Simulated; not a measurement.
**⁹¹Zr NMR of the central transition in ZrO2**

Cell: a COD entry (perhaps calculated rather than measured).

```cif
data_ZrO2
_symmetry_space_group_name_H-M 'P2_1/c'
_symmetry_Int_Tables_number 14
_cell_length_a 5.1487
_cell_length_b 5.2023
_cell_length_c 5.3231
_cell_angle_alpha 90.000
_cell_angle_beta 99.164
_cell_angle_gamma 90.000
loop_
_atom_site_label
_atom_site_type_symbol
_atom_site_symmetry_multiplicity
_atom_site_Wyckoff_symbol
_atom_site_fract_x
_atom_site_fract_y
_atom_site_fract_z
Zr Zr 4 e 0.2762 0.0397 0.2090
O5 O 4 e 0.4490 0.7559 0.4792
O9 O 4 e 0.0694 0.3315 0.3463
```

One atom of each set is listed.

Method: Kohn–Sham DFT, PBE, plane waves and PAW (field gradients read without the response of the frozen cores, which leaves them typically 4 to 6 % off), scalar-relativistic, 420 eV cutoff, Γ-centred 5×5×5 k-points, Fermi–Dirac smearing 0.02 eV.

⁹¹Zr has I = 5/2 and Q = -176.0 mb (Pyykkö 2018); at 21.1 T its Larmor frequency is ν₀ = 83.9 MHz. Only the quadrupole interaction is simulated: positions count from each site's isotropic chemical shift, and shift anisotropy, dipolar and J coupling are left out.

(1) What does the ⁹¹Zr spectrum (static powder) show for each site?

## Answers

(1) 

```csv
site,first shell,C_Q (MHz),η,P_Q (MHz),δ_QIS (ppm),breadth (kHz)
Zr,7 O at 2.05–2.27 Å,-21.7,0.21,21.8,-406,207
```

δ_QIS = −(ν_Q²/30ν₀²)[I(I+1) − 3/4](1 + η²/3) × 10⁶ ppm with ν_Q = 3|C_Q|/[2I(2I−1)]; it falls as 1/B₀² in ppm, and the breadth as 1/B₀ in kHz.

At this cell the principal stresses reach 5 GPa in size with PBE, which can matter for small gradients. Without spin–orbit coupling (the program notes it for Zr) the gradients can shift by some per cent, and by up to a factor of two, as the program warns.

Time and hardware: the run behind this (12 atoms in its input) took 24 s of wall time on one thread of Intel Xeon Platinum 8259CL (Skylake/Cascade Lake), with a peak memory of 0.58 GiB. Launch command: `dft run input.yaml --threads 1 --pin off --max-ram 3072MiB --backend cpu --events-out ev --progress --plain --runs-dir out`. The host was shared, so the time is rough. The program was a development build.
